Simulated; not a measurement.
In2Te3:

```
CELL_PARAMETERS angstrom
2.17410 1.25522 9.78902
-2.17410 1.25522 9.78902
0.00000 -2.51043 9.78902
ATOMIC_POSITIONS crystal
Te 0.00000 0.00000 0.00000
Te 0.78551 0.78551 0.78551
Te 0.21449 0.21449 0.21449
In 0.40071 0.40071 0.40071
In 0.59929 0.59929 0.59929
```

Measurements of this composition are mostly on another form, of space group No. 44.

Base run:

* Program: an electronic-structure code
* Functional: PBE
* Potentials or basis: built-in PAW
* Cutoff: 420 eV (not typed: the program's choice for these potentials)
* k mesh: 7 × 7 × 7
* Occupations: gaussian, width 0.05 eV
* Spin: no spin polarisation

Its results: band gap on the k mesh none (metal or under the smearing width); pressure -0.2 GPa; largest force 0.046 eV/Å.

Task: The run is repeated on the same cell with these changes: functional from PBE to LDA; occupations from gaussian, width 0.05 eV to gaussian, width 0.02 eV. What comes out?

Result: Band gap on the k mesh none (metal or under the smearing width); pressure -4.0 GPa; largest force 0.214 eV/Å.

Caveats: the PAW data sets come from PBE, with cores solved anew for the run's functional, which leaves a small shift of forces and pressure (some runs).

Wall times with 5 atoms in the input: PBE single point, 9.6 s; LDA single point, 10 s. They ran on 2 threads of AMD EPYC 7R32 (Zen 2). Launch command: `dft run input.yaml --threads 2 --pin off --max-ram 5632MiB --backend cpu --events-out ev --progress --plain --runs-dir out`. Each time covers all that its run computed. The hosts were shared with other jobs. The program was a development build.
